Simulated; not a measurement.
Crystal: CuPd (Skaergaardite).

```xyz
2
Lattice="2.9880 0.0000 0.0000 0.0000 2.9880 0.0000 0.0000 0.0000 2.9880" Properties=species:S:1:pos:R:3 pbc="T T T"
Pd    1.4940    1.4940    1.4940
Cu    0.0000    0.0000    0.0000
```

A run of the program on this cell left the log below. Logs are shortened: lines on timing, memory, paths and dates and some standing lists are left out, and cuts for length are marked.

```text
Warning: RAYON_NUM_THREADS=1 ignored (pool sized by the plan → 1); use --threads N
The last accepted step is kept in <dir> (removed where the run ends without a failure and the disk answers)
LAPW: plane waves up to 9.125 Å⁻¹, error target 1.0e-3 eV per atom; small_component_spin mean_spin; Cu in spheres of 1.238 Å, 19 of its electrons in bands, Dirac shells []; Pd in spheres of 1.272 Å, 28 of its electrons in bands, Dirac shells [] (how accurate: hamiltonian.pseudopotentials.lapw.basis_error, Limitations)
Engine: dft, aarch64-unknown-linux-gnu
Pseudopotentials: kind: all_electron
Pseudopotential: Pd, LAPW, valence charge 28, lapw/all_electron/scalar/gaussian/Pd, Koelling and Harmon's equation, gaussian nucleus
Pseudopotential: Cu, LAPW, valence charge 19, lapw/all_electron/scalar/gaussian/Cu, Koelling and Harmon's equation, gaussian nucleus
Functional definition: PBEsol
  exchange = pbesol_x
  correlation = pbesol_c
Crystal: 2 atoms, lattice volume = 26.677 Å³
Basis set: ecut = 317.27427421279566 eV, 341 PW (Γ), exchange–correlation at level 2
Bands: 29, of which v1, the nominal top of the filled ones, is band 24 counted from 1 (23 counted from 0)
Symmetry: 48 space group operations
Space group: Pm-3m (ITA 221), of the structure as read, at distance tolerance 3.0e-5 Å
k-points: 35 of 729
Non-local potential: Pd, projectors of the file, none
Non-local potential: Cu, projectors of the file, none
Initial density: superposition of atomic densities (chi_scale 0.1, normalization cell, long waves kept (reshape's long-wave potential 0.00 eV rms))
Initial wavefunctions: plane waves of lowest kinetic energy (no species holds an atomic orbital)
Functional: x = pbesol(κ = 0.804, μ = 0.12345679012345678), c = pbesol(β = 0.046)
iter 1 solved again at ethr=3.88e-3 eV; its pass at ethr=1.00e-1 eV (dr2=1.82e0 eV) is discarded
SCF iter   1: F=—  HF=-182240.690349 eV  |F-HF|=—  |Δ(HF+E_count)|=         —  Δρ=8.26e-2  dr2=1.83e0  ethr=3.88e-3  ⟨swp⟩=2.1  Hψ=6672  notcnv=0
preconditioner: auto → Kerker (q_TF=auto, 2.998 Å⁻¹)  [metal: Δε(μ)=0.010 eV  Ē_g=11.269 eV  σ=0.050 eV  W_gap=0.05  n_scr=18 (ndim 8)  ℏωp=32.9 eV  f_vac=0.000  D(μ)=2.93/eV (n_scr^D=32)]
iter 2 solved again at ethr=5.80e-5 eV; its pass at ethr=3.88e-3 eV (dr2=2.72e-2 eV) is discarded
SCF iter   2: F=—  HF=-182239.485767 eV  |F-HF|=—  |Δ(HF+E_count)|=    1.20e0  Δρ=1.44e-2  dr2=2.73e-2  ethr=5.80e-5  ⟨swp⟩=2.0  Hψ=5057  notcnv=0
SCF iter   3: F=—  HF=-182238.650926 eV  |F-HF|=—  |Δ(HF+E_count)|=   8.35e-1  Δρ=1.81e-2  dr2=6.75e-2  ethr=5.80e-5  ⟨swp⟩=3.0  Hψ=3412  notcnv=0
[... 66 lines left out ...]
SCF 6 converged in 2 iterations: F = -182238.484391 eV  dr2 = 1.05e-8
relax step   6: F+E_penalty+E_count = -182238.48439069 eV  Δ(F+E_penalty+E_count) = -1.079e-7 eV  max|allowed force component| = 1.906e-30 eV/Å  Δτ_max = 0.0000 Å  P = +20.001 GPa  Ω = 23.829 Å³  stress off target by 1.42e-3 GPa  SCF on the basis re-selected at this cell (its energy is not comparable with the rows above)  (2 SCF iters)
basis re-selected at this cell: Δ(F+E_penalty+E_count) = -1.079e-7 eV, ΔP = +0.000 GPa vs the last step (what re-selecting the basis moved, after the strain that the cell walked since its last selection, with what the two solves' SCF thresholds leave and, on support functions, any second-order correction that the steps lacked; it is no measure of the basis error at this ecutwfc). This SCF's stress stands 1.42e-3 GPa from its target on what of the cell is left free (relax.cell.stress_tol is 5.00e-2 GPa) and its largest allowed force component is 1.91e-30 eV/Å (relax.f_tol is 5.00e-3 eV/Å): within both
SCF converged after 2 iterations
Free energy (F): -182238.484391 eV
Harris-Foulkes:  -182238.484391 eV  (|F-HF|=9.66e-8)
Internal energy: -182238.470808 eV  (E = F + TS)
E sigma→0 (E₀):  -182238.477599 eV
Entropy (-TS):   -0.013583 eV (-6.791 meV/atom)
Fermi energy:    21.620876 eV
--- Per-component energies (eV) ---
  E_band       = -3388.596654
  E_kinetic    = 188991.181342
  E_xc         = -5661.575263
  E_electrostatic = -365568.076888  (all electrons and nuclei)
  E_smearing   = -0.013583  (= −TS)
  E_closure    = 0.000000  (closes the sum)
  E_atoms      = -182229.607671  (free atoms, spherical and without spin; not in F)
  Σ components = -182238.484391   (vs F -182238.484391, Δ=0.00e0)
  Basis errors (estimates in eV, not in F): energy 3.1e-4 per atom: plane waves 2.8e-4 (1.5e-4 summed), levels above the bands 4.5e-95, relativity 1.7e-8, radial functions 3.1e-5, core shells 1.8e-6; eigenvalues (radial functions only) 7.2e-7; not estimated: angular momenta, meshes, grids; target (lapw.basis_error) 1.0e-3; muffin-tin radii Cu 1.193 Å, Pd 1.225 Å
--- Forces (eV/Å), atoms counted from 1 ---
  atom   1  Pd    -0.00000000    -0.00000000    -0.00000000
  atom   2  Cu     0.00000000    -0.00000000     0.00000000
  max |Σ_I F_I| component: 3.02e-30 eV/Å
--- Stress (GPa, compression-positive) ---
       20.001422       0.000000       0.000000
        0.000000      20.001422      -0.000000
        0.000000      -0.000000      20.001422
  P = ⅓ Tr σ = 20.0014 GPa (200.014 kbar)
--- Relaxed structure (5 steps of the walk, 5 accepted, 1 SCFs on fresh bases) ---
  F+E_penalty+E_count = -182238.48439069 eV   max|allowed force component| = 1.906e-30 eV/Å   (the final SCF, on the basis selected at the relaxed cell)
  cell:  # Å, volume = 23.8293 Å³
    - [2.877645211118209, -1.1721089270919193e-33, 1.4755432021841794e-33]
    - [-1.615474049706064e-33, 2.877645211118209, -1.925929944387236e-34]
    - [1.5397408669970872e-33, -1.925929944387236e-34, 2.877645211118209]
  atoms:
    - { symbol: Pd, position: [0.5, 0.5, 0.5] }
    - { symbol: Cu, position: [-4.834161506995333e-35, 5.3712905633291236e-36, -2.685645281664714e-36] }
```

Problem. Write the input and the command behind it.

Solution. Relaxation of cell and atoms with PBEsol, no spin polarisation. The files as run (others can give the same):

input.yaml
```yaml
crystal:
  lattice:
    - [2.988, 0.0, 0.0]
    - [0.0, 2.988, 0.0]
    - [0.0, 0.0, 2.988]
  atoms:
    - { symbol: Pd, position: [0.5, 0.5, 0.5] }
    - { symbol: Cu, position: [0.0, 0.0, 0.0] }
kpoints:
  mp_grid: { grid: [9, 9, 9] }
scf:
  occupations: { method: fermi_dirac, width: 0.05 }
hamiltonian:
  xc: pbesol
  pseudopotentials: { kind: all_electron, lapw: { basis_error: 0.001 } }
output:
  forces: true
  stress: true
relax:
  f_tol: 0.005
  max_steps: 60
  cell: { p_target: 20.0 }
```

Potentials or basis: all-electron LAPW, scalar-relativistic.
The run is started by
```sh
$ dft run input.yaml --threads 1 --pin off --max-ram 3072MiB --backend cpu --events-out ev --progress --plain --runs-dir out
```

Cost: the PBEsol cell relaxation behind this (2 atoms in its input) took 52 s of wall time on one thread of Arm Neoverse V1, with a peak memory of 0.34 GiB. The host was shared, so the time is rough. The program was a development build.
